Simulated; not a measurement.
# ZrO2 (P4_2/nmc): notebook, part 2 of 2

## Step 3: Relaxation of cell and atoms, revPBE

input.yaml

```yaml
crystal:
  lattice:
    - [3.5961, 0.0, 0.0]
    - [0.0, 3.5961, 0.0]
    - [0.0, 0.0, 5.177]
  atoms:
    - { symbol: Zr, position: [0.5, 0.5, 0.5] }
    - { symbol: Zr, position: [0.0, 0.0, 0.0] }
    - { symbol: O, position: [0.5, 0.0, 0.797] }
    - { symbol: O, position: [0.5, 0.0, 0.297] }
    - { symbol: O, position: [0.0, 0.5, 0.703] }
    - { symbol: O, position: [0.0, 0.5, 0.203] }
hamiltonian:
  xc: revpbe
  pseudopotentials: { kind: paw }
kpoints:
  mp_grid: { grid: [7, 7, 5] }
scf:
  occupations: { method: fermi_dirac, width: 0.05 }
output:
  forces: true
  stress: true
relax:
  f_tol: 0.01
  max_steps: 40
  cell: { stress_tol: 0.05 }
```

Potentials or basis: built-in PAW.

The run is started by

```console
dft run input.yaml --threads 2 --pin off --max-ram 5632MiB --backend cpu --events-out ev --progress --plain --runs-dir out
```

The program printed:

```text
Warning: RAYON_NUM_THREADS=2 ignored (pool sized by the plan → 2); use --threads N
Engine: dft, x86_64-unknown-linux-gnu
Pseudopotentials: kind: paw
Pseudopotential: Zr, paw, valence charge 12, recommended cutoff 420 eV (normal), Zr.paw
Pseudopotential: O, paw, valence charge 6, recommended cutoff 420 eV (normal), O.paw
Functional definition: revPBE
  parameter kappa = 1.245
  parameter beta = 0.06672455060314922
  exchange = pbe_x(kappa = kappa, mu = beta*pi^2/3)
  correlation = pbe_c(beta = beta)
Crystal: 6 atoms, lattice volume = 66.949 Å³
Basis set: ecut = 420 eV, 1297 PW (Γ), exchange–correlation on 50×50×72 points (8 copies of the dense FFT grid, shifted against one another)
Bands: 30, of which v1, the nominal top of the filled ones, is band 24 counted from 1 (23 counted from 0)
Symmetry: 16 space group operations
Space group: P42/nmc (ITA 137), of the structure as read, at distance tolerance 4.1e-5 Å
k-points: 30 of 245
Non-local potential: Zr, projectors of the file, l = 0: 3, l = 1: 2, l = 2: 2, l = 3: 2
Non-local potential: O, projectors of the file, l = 0: 2, l = 1: 2, l = 2: 1
PAW form: soft (Blöchl's): semilocal exchange-correlation on the pseudo side does not see the compensation charge
[... 135 lines left out ...]
  Σ components = -10662.408618   (vs F -10662.408618, Δ=0.00e0)
--- Forces (eV/Å), atoms counted from 1 ---
  atom   1  Zr     0.00000000     0.00000000    -0.00000000
  atom   2  Zr    -0.00000000     0.00000000     0.00000000
  atom   3  O      0.00000000     0.00000000     0.00018034
  atom   4  O     -0.00000000     0.00000000     0.00018034
  atom   5  O     -0.00000000     0.00000000    -0.00018034
  atom   6  O      0.00000000     0.00000000    -0.00018034
  max |Σ_I F_I| component: 2.78e-17 eV/Å
--- Stress (GPa, compression-positive) ---
        0.003891       0.000000      -0.000000
        0.000000       0.003891       0.000000
       -0.000000       0.000000       0.024438
  P = ⅓ Tr σ = 0.0107 GPa (0.107 kbar)
--- Relaxed structure (8 steps of the walk, 8 accepted, 2 SCFs on fresh bases) ---
  F+E_penalty+E_count = -10662.40861819 eV   max|allowed force component| = 1.803e-4 eV/Å   (the final SCF, on the basis selected at the relaxed cell)
  cell:  # Å, volume = 70.7722 Å³
    - [3.6386011502772426, -3.6245209835997487e-34, 0.0]
    - [-3.6245209835997487e-34, 3.6386011502772426, 0.0]
    - [0.0, 0.0, 5.3455648005964065]
  atoms:
    - { symbol: Zr, position: [0.49999999999999994, 0.49999999999999994, 0.5] }
    - { symbol: Zr, position: [1.5062645556544866e-35, -2.1617685752448653e-36, -2.2338851020240904e-19] }
    - { symbol: O, position: [0.49999999999999994, -3.835395859305395e-36, 0.8122781527724263] }
    - { symbol: O, position: [0.49999999999999994, -4.881412911843189e-37, 0.31227815277242604] }
    - { symbol: O, position: [-1.4225831914514597e-35, 0.49999999999999994, 0.6877218472275741] }
    - { symbol: O, position: [1.9246713766696232e-35, 0.49999999999999994, 0.18772184722757407] }
```

Wall time 8.6 s (2 threads of Intel Xeon 6975P-C (Granite Rapids), shared host); peak memory 0.44 GiB.

What came out:

| Property | Result |
| --- | --- |
| Free energy | -10662.4086 eV |
| Relaxed volume | 11.80 Å³/atom |
| Relaxed cell | a = 3.639 Å, b = 3.639 Å, c = 5.346 Å, α = 90.00°, β = 90.00°, γ = 90.00° |
| Space group after relaxing (to 0.05 Å) | P4_2/nmc (No. 137) |
| Energy gained by relaxing | 17.5 meV/atom |
| Ionic steps | 10 |
| Pressure after relaxing | 0.0 GPa |
| Band gap on the k mesh | 4.08 eV |

The path:
| step | energy change (eV) | largest force (eV/Å) | volume (Å³) |
| --- | --- | --- | --- |
| 1 | 0.0000 | 0.0415 | 66.95 |
| 2 | -0.0622 | 0.2162 | 70.19 |
| 3 | -0.0693 | 0.1241 | 70.07 |
| 4 | -0.0783 | 0.0830 | 69.99 |
| 5 | -0.0836 | 0.0167 | 70.46 |
| 6 | -0.0836 | 0.0001 | 70.49 |
| 7 | -0.1045 | 0.0025 | 70.49 |
| 8 | -0.1040 | 0.0006 | 70.74 |
| 9 | -0.1038 | 0.0001 | 70.77 |
| 10 | -0.1051 | 0.0002 | 70.77 |

Final structure:
```cif
data_structure
_symmetry_space_group_name_H-M 'P 1'
_symmetry_Int_Tables_number 1
_cell_length_a 3.6386
_cell_length_b 3.6386
_cell_length_c 5.3456
_cell_angle_alpha 90.000
_cell_angle_beta 90.000
_cell_angle_gamma 90.000
_cell_volume 70.77
loop_
_atom_site_label
_atom_site_type_symbol
_atom_site_fract_x
_atom_site_fract_y
_atom_site_fract_z
_atom_site_occupancy
Zr1 Zr 0.50000 0.50000 0.50000 1
Zr2 Zr 0.00000 0.00000 0.00000 1
O1 O 0.50000 0.00000 0.81228 1
O2 O 0.50000 0.00000 0.31228 1
O3 O 0.00000 0.50000 0.68772 1
O4 O 0.00000 0.50000 0.18772 1
```

Caveat: odd divisions of the mesh miss points on the zone boundary, where band edges often lie, so the gap on the mesh can be too wide; the plane-wave basis is chosen anew once the cell has moved, so the energies of steps on either side of that aren't comparable; the pressure holds a Pulay correction of +0.6 GPa for the finite cutoff; the PAW data sets come from PBE, with cores solved anew for the run's functional, which leaves a small shift of forces and pressure.
